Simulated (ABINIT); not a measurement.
Input of an ABINIT 10.8.3 (patched build) run:

The input run.abi:

```
ndtset 2

pp_dirpath "./"
pseudos "La.GGA_PBE-JTH.xml, P.GGA_PBE-JTH.xml"

acell 4.2603183566 4.2603183566 4.2603183566 Angstrom
rprim
     0.0000000000     0.7071067812     0.7071067812
     0.7071067812     0.0000000000     0.7071067812
     0.7071067812     0.7071067812     0.0000000000
ntypat 2
znucl 57 15
natom 2
typat 1 2
xcart
     0.0000000000     0.0000000000     0.0000000000
     5.6927999504     5.6927999504     5.6927999504

ecut 25.0
pawecutdg 47.0

ixc 14

occopt 3
tsmear 0.05 eV

nstep 100

iomode 3
prtwf 0
prteig 0
prtebands 0
enunit 1
prtden1 1

kptopt1 1
ngkpt1 8 8 8
nshiftk1 1
shiftk1 0.0 0.0 0.0
nband1 15
tolvrs1 1.0e-9

iscf2 -2
getden2 1
nband2 19
nbdbuf2 2
tolwfr2 1.0e-12
kptopt2 -9
ndivsm2 6
prteig2 1
prtvol2 -3
kptbounds2
     0.0000000000     0.0000000000     0.0000000000
     0.5000000000     0.0000000000     0.5000000000
     0.5000000000     0.2500000000     0.7500000000
     0.3750000000     0.3750000000     0.7500000000
     0.0000000000     0.0000000000     0.0000000000
     0.5000000000     0.5000000000     0.5000000000
     0.6250000000     0.2500000000     0.6250000000
     0.5000000000     0.2500000000     0.7500000000
     0.5000000000     0.5000000000     0.5000000000
     0.3750000000     0.3750000000     0.7500000000
```

Potentials or basis: JTH PAW PBE v2.0.

Launch:

```console
$ abinit run.abi > log 2>&1
```

Estimate the band gap on the k mesh.

none (metal or under the smearing width).

Estimate the pressure.

2.4 GPa.

Levels at the corners of the path, in eV from the Fermi level:
| point | band 4 | band 5 | band 6 | band 7 | band 8 | band 9 | band 10 | band 11 | band 12 | band 13 |
| --- | --- | --- | --- | --- | --- | --- | --- | --- | --- | --- |
| Γ | -15.34 | -9.20 | 0.05 | 0.05 | 0.05 | 1.78 | 1.78 | 1.78 | 2.60 | 2.60 |
| X | -15.54 | -8.83 | -0.93 | -0.16 | -0.16 | -0.09 | 2.93 | 2.96 | 3.04 | 3.04 |
| W | -15.59 | -8.43 | -1.71 | -1.01 | -1.01 | 2.22 | 2.22 | 2.99 | 2.99 | 3.04 |
| K | -15.49 | -8.46 | -1.63 | -1.03 | -0.96 | 1.37 | 2.84 | 2.85 | 3.00 | 3.04 |
| Γ | -15.34 | -9.20 | 0.05 | 0.05 | 0.05 | 1.78 | 1.78 | 1.78 | 2.60 | 2.60 |
| L | -15.39 | -7.72 | -3.07 | -1.71 | -1.71 | 2.50 | 2.78 | 2.78 | 3.06 | 3.06 |
| U | -15.49 | -8.46 | -1.63 | -1.03 | -0.96 | 1.37 | 2.84 | 2.85 | 3.00 | 3.04 |
| W | -15.59 | -8.43 | -1.71 | -1.01 | -1.01 | 2.22 | 2.22 | 2.99 | 2.99 | 3.04 |
| L | -15.39 | -7.72 | -3.07 | -1.71 | -1.71 | 2.50 | 2.78 | 2.78 | 3.06 | 3.06 |
| K | -15.49 | -8.46 | -1.63 | -1.03 | -0.96 | 1.37 | 2.84 | 2.85 | 3.00 | 3.04 |

Caveat: the PAW data sets were made with another functional, which shifts forces and pressure a little; spin-orbit coupling is left out, which moves the levels of the heavy elements.

Time and hardware: the revPBE band structure behind this (2 atoms in its input) took 2.1 min of wall time on one thread of Arm Neoverse V2. The host was shared with other jobs.
